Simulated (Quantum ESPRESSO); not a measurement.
**AlAs in Quantum ESPRESSO: convergence with k mesh**

Input of the first run (k mesh 1 × 1 × 1); the others differ in this setting and in those tied to it:

File pw.in:

```
&CONTROL
  calculation = 'scf'
  prefix = 'pwscf'
  outdir = './tmp'
  pseudo_dir = './pseudo'
  tprnfor = .true.
  tstress = .true.
  disk_io = 'nowf'
/
&SYSTEM
  ibrav = 0
  nat = 2
  ntyp = 2
  ecutwfc = 100
  nbnd = 20
  occupations = 'smearing'
  smearing = 'gaussian'
  degauss = 0.00734986
/
&ELECTRONS
  conv_thr = 4d-10
  electron_maxstep = 120
  mixing_beta = 0.5
/
ATOMIC_SPECIES
As    74.9216 As.upf
Al    26.9815 Al.upf
CELL_PARAMETERS angstrom
   0.0000000000    2.8304000000    2.8304000000
   2.8304000000    0.0000000000    2.8304000000
   2.8304000000    2.8304000000    0.0000000000
ATOMIC_POSITIONS crystal
As     0.7494770000    0.7484510000    0.7486050000
Al     0.0041090000    0.0002180000   -0.0014580000
K_POINTS automatic
1 1 1 0 0 0
```

Potentials or basis: PseudoDojo 0.4.1 SR LDA stringent.

The run is started by

```console
$ OMP_NUM_THREADS=1 pw.x -in pw.in > pw.out
```

The cell isn't the ideal one: atoms moved at random, drawn with an rms of 0.02 Å.

Hardware: 1 thread of Intel(R) Xeon(R) 6975P-C (Granite Rapids), on a shared host.

| k mesh | energy less the tightest run, at zero smearing (meV/atom) | pressure (GPa) | largest force (eV/Å) | gap on the mesh (eV) | SCF cycles | CPU time (s) | peak memory (GiB) |
| --- | --- | --- | --- | --- | --- | --- | --- |
| 1 × 1 × 1 | 7343.15 | 26.69 | 0.115 | 1.386 | 10 | 1.4 | 0.07 |
| 2 × 2 × 2 | 1020.30 | 3.41 | 0.209 | 0.984 | 9 | 7.1 | 0.08 |
| 3 × 3 × 3 | 218.79 | -0.50 | 0.204 | 1.730 | 9 | 12 | 0.09 |
| 4 × 4 × 4 | 55.42 | -1.30 | 0.202 | 1.245 | 9 | 29 | 0.12 |
| 5 × 5 × 5 | 12.75 | -1.51 | 0.201 | 1.483 | 9 | 50 | 0.17 |
| 6 × 6 × 6 | 0.00 | -1.56 | 0.201 | 1.277 | 8 | 80 | 0.24 |

Against the tightest run, the pressure stays within 0.1 GPa from 5 × 5 × 5 on; the largest force stays within 0.005 eV/Å from 3 × 3 × 3 on. Not settled before the last step: the energy (to 1 meV/atom), the gap on the mesh (to 0.01 eV). Meshes of other sizes hit other points, so gaps and Fermi surfaces needn't settle smoothly. The tightest run that finished is the yardstick and may itself not be fully converged.

The version of Quantum ESPRESSO was 7.5.
